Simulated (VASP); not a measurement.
# NiH (I4/mmm) in VASP: further runs, part 2 of 2

VASP 6.6.1. Earlier steps stand in the parts before.

**3. Single point, PBEsol (strain -0.025 along x and y, -0.050 along z, atoms carried along)**

Contents of INCAR:

```
SYSTEM = NiH
  PREC = Accurate
  ENCUT = 520
  EDIFF = 1E-6
  ISMEAR = 0
  SIGMA = 0.15
  LREAL = .False.
  LASPH = .True.
  NELM = 100
  ALGO = Normal
  ISIF = 2
  LWAVE = .False.
  LCHARG = .False.
  GGA = PS
  NBANDS = 12
```

Contents of KPOINTS:

```
Automatic mesh
0
Gamma
  22 22 22
  0 0 0
```

Contents of POSCAR:

```
NiH
1.0
    0.0000000000      1.7927044646      1.7467376834
    1.7927044646      0.0000000000      1.7467376834
    1.7927044646      1.7927044646      0.0000000000
Ni H
1 1
Direct
    0.0000000000      0.0000000000      0.0000000000
    0.5000000000      0.5000000000      0.5000000000
```

Potentials or basis: VASP PAW PBE potentials, release 64 (Ni, H).

The run is started by

```console
$ cat potpaw_PBE.64/Ni/POTCAR potpaw_PBE.64/H/POTCAR > POTCAR
$ mpirun -np 1 vasp_std > vasp.out
```

OUTCAR:

```text
SYSTEM = NiH
   PREC = Accurate
   ENCUT = 520
   EDIFF = 1E-6
   ISMEAR = 0
   LREAL = .False.
   LASPH = .True.
   NELM = 100
   ISIF = 2
   GGA = PS

 ion  position               nearest neighbor table
   1  0.000  0.000  0.000-   2 1.75   2 1.75   2 1.79   2 1.79   2 1.79   2 1.79
   2  0.500  0.500  0.500-   1 1.75   1 1.75   1 1.79   1 1.79   1 1.79   1 1.79

  LATTYP: Found a body centered tetragonal cell.
 ALAT       =     2.5352669672
 C/A-ratio  =     1.3779516761

  Lattice vectors:

 A1 = (   0.0000000000,  -1.7927044646,  -1.7467376834)
 A2 = (   0.0000000000,   1.7927044646,  -1.7467376834)
 A3 = (   1.7927044646,   0.0000000000,   1.7467376834)

Analysis of symmetry for initial positions (statically):
=====================================================================
 Subroutine PRICEL returns:
 Original cell was already a primitive cell.

 Routine SETGRP: Setting up the symmetry group for a
 body centered tetragonal supercell.

 Subroutine GETGRP returns: Found 16 space group operations
 (whereof 16 operations were pure point group operations)
 out of a pool of 16 trial point group operations.

The static configuration has the point symmetry D_4h.

Analysis of symmetry for dynamics (positions and initial velocities):
=====================================================================
 Subroutine PRICEL returns:
 Original cell was already a primitive cell.

 Routine SETGRP: Setting up the symmetry group for a
 body centered tetragonal supercell.

 Subroutine GETGRP returns: Found 16 space group operations
 (whereof 16 operations were pure point group operations)
 out of a pool of 16 trial point group operations.

The dynamic configuration has the point symmetry D_4h.

 Subroutine INISYM returns: Found 16 space group operations
 (whereof 16 operations are pure point group operations),
 and found     1 'primitive' translations

----------------------------------------------------------------------------------------

                                     Primitive cell

[... 120 lines left out ...]
   LRPA    =     F    only Hartree local field effects (RPA)
 non-spin polarized calculation
 Gauss-broadening in eV      SIGMA  =   0.15
  energy-cutoff  :      520.00
  volume of cell :       11.23
 maximum number of plane-waves:       323
   NGX =  9   NGY =  9   NGZ =  9

 number of electron      11.0000005 magnetization

 Free energy of the ion-electron system (eV)
  ---------------------------------------------------
  ext. energy  EPLUGINS =         0.00000000
  ---------------------------------------------------
  free energy    TOTEN  =        -9.59938910 eV

  energy without entropy =       -9.59198481  energy(sigma->0) =       -9.59568696

 E-fermi :  10.9561     XC(G=0): -14.0792

 val. band max:       10.9505749259   @ k =  -0.2727   0.2273   0.1364
 cond. band min:      10.9573941965   @ k =  -0.4545   0.1818   0.0455
 fundamental gap:      0.0068192707
 Fermi energy:        10.9560709758

 k-point     1 :       0.0000    0.0000    0.0000
  band No.  band energies     occupation
      1      -2.6082      2.00000
      2       8.4611      2.00000
      3       8.4611      2.00000
      4       8.6420      2.00000
      5       9.4586      2.00000
      6       9.5947      2.00000
      7      27.2986      0.00000
      8      32.8949      0.00000
      9      33.4111      0.00000
     10      33.4112      0.00000
     11      33.6208      0.00000
     12      39.0004      0.00000
[... 331 lines left out ...]
 k-point    24 :      -0.4545    0.0455    0.0000
  band No.  band energies     occupation
      1       3.6411      2.00000
      2       5.5152      2.00000
      3       8.1917      2.00000
      4       8.3247      2.00000
      5      10.3793      2.00000
      6      10.3984      2.00000
      7      15.3678      0.00000
      8      24.4000      0.00000
      9      32.2196      0.00000
     10      32.2764      0.00000
     11      34.8558      0.00000
     12      36.1323      0.00000

 [... further k-points ...]

------------------------ aborting loop because EDIFF is reached ----------------------------------------

  FORCE on cell =-STRESS in cart. coord.  units (eV):
  Direction    XX          YY          ZZ          XY          YZ          ZX
  --------------------------------------------------------------------------------------
  -------------------------------------------------------------------------------------
  Total        1.7571703      1.7571703      2.1532723      0.0000000     -0.0000000     -0.0000000
  in kB      250.7548620    250.7548620    307.2801119      0.0000000     -0.0000000     -0.0000000
  external PRESSURE =     269.5966120 kB  Pullay stress =       0.0000000 kB

 VOLUME and BASIS-vectors are now :
 -----------------------------------------------------------------------------
  energy-cutoff  :      520.00
  volume of cell :       11.23
      direct lattice vectors                 reciprocal lattice vectors
     0.000000000  1.792704465  1.746737683    -0.278908214  0.278908214  0.286247904
     1.792704465  0.000000000  1.746737683     0.278908214 -0.278908214  0.286247904
     1.792704465  1.792704465  0.000000000     0.278908214  0.278908214 -0.286247904

 POSITION                                       TOTAL-FORCE (eV/Angst)
 -----------------------------------------------------------------------------------
      0.00000      0.00000      0.00000         0.000000     -0.000000      0.000000
      1.79270      1.79270      1.74674        -0.000000      0.000000      0.000000
 -----------------------------------------------------------------------------------
    total drift:                                0.000000     -0.000000     -0.000000

  FREE ENERGIE OF THE ION-ELECTRON SYSTEM (eV)
  ---------------------------------------------------
  free  energy   TOTEN  =        -9.5993890984 eV

  energy  without entropy=       -9.5919848126  energy(sigma->0) =       -9.59568696
```

OSZICAR:

```text
N       E                     dE             d eps       ncg     rms          rms(c)
DAV:   1     0.328957750994E+02    0.32896E+02   -0.50780E+03 20920   0.118E+03
DAV:   2    -0.954609398297E+01   -0.42442E+02   -0.39486E+02 21184   0.192E+02
DAV:   3    -0.107392125836E+02   -0.11931E+01   -0.11807E+01 22936   0.360E+01
DAV:   4    -0.107485232119E+02   -0.93106E-02   -0.93084E-02 22740   0.285E+00
DAV:   5    -0.107487128048E+02   -0.18959E-03   -0.18959E-03 23576   0.394E-01    0.134E+01
DAV:   6    -0.994073792679E+01    0.80797E+00   -0.14042E+01 24308   0.531E+01    0.602E+00
DAV:   7    -0.962640494210E+01    0.31433E+00   -0.23105E+00 24308   0.215E+01    0.317E+00
DAV:   8    -0.960040971095E+01    0.25995E-01   -0.43302E-02 27756   0.164E+00    0.636E-01
DAV:   9    -0.959945355279E+01    0.95616E-03   -0.16115E-03 26284   0.312E-01    0.162E-01
DAV:  10    -0.959939449673E+01    0.59056E-04   -0.20163E-04 28604   0.973E-02    0.305E-02
DAV:  11    -0.959939046812E+01    0.40286E-05   -0.30987E-06 22248   0.146E-02    0.168E-02
DAV:  12    -0.959938912868E+01    0.13394E-05   -0.50177E-07 11848   0.797E-03    0.490E-04
DAV:  13    -0.959938909841E+01    0.30273E-07   -0.15956E-08 10932   0.129E-03
   1 F= -.95993891E+01 E0= -.95956870E+01  d E =-.740429E-02
```

stdout:

```text
POSCAR found type information on POSCAR NiH
 POSCAR found :  2 types and       2 ions
 scaLAPACK will be used
 -----------------------------------------------------------------------------
|                                                                             |
|                                                                             |
|     You enforced a specific xc type in the INCAR file but a different       |
|     I HOPE YOU KNOW WHAT YOU ARE DOING!                                     |
|                                                                             |
 -----------------------------------------------------------------------------

 LDA part: xc-table for (Slater+PW92), standard interpolation
 POSCAR, INCAR and KPOINTS ok, starting setup
 FFT: planning ... GRIDC
 FFT: planning ... GRID_SOFT
 FFT: planning ... GRID
 WAVECAR not read
 entering main loop
```

Run time: 67 s. Hardware: 1 thread of Intel Xeon Platinum 8488C (Sapphire Rapids), shared host; peak memory 0.24 GiB.

What came out:

```
Free energy            : -9.5994 eV
Pressure               : 27.0 GPa
Band gap on the k mesh : none (metal or under the smearing width)
```

Stress tensor (GPa, compression positive):
```
25.08  0.00  0.00
 0.00 25.08  0.00
 0.00  0.00 30.73
```

Levels at points of the mesh, in eV from the Fermi level:
```
           k point  band 4  band 5  band 6  band 7  band 8  band 9
(0.00, 0.00, 0.00)   -2.31   -1.50   -1.36   16.34   21.94   22.46
(0.50, 0.00, 0.00)   -2.65   -0.61   -0.53    4.31   13.50   21.86
(0.50, 0.50, 0.00)   -0.31   -0.31    0.52    4.60   11.18   11.18
(0.50, 0.00, 0.50)   -0.36   -0.26   -0.04    4.19   11.78   11.82
```

Caveat: so large a pressure means that the cell lies far from this level's equilibrium, or that cutoff or potentials fall short; the potentials were made for another functional, which shifts forces and pressure.
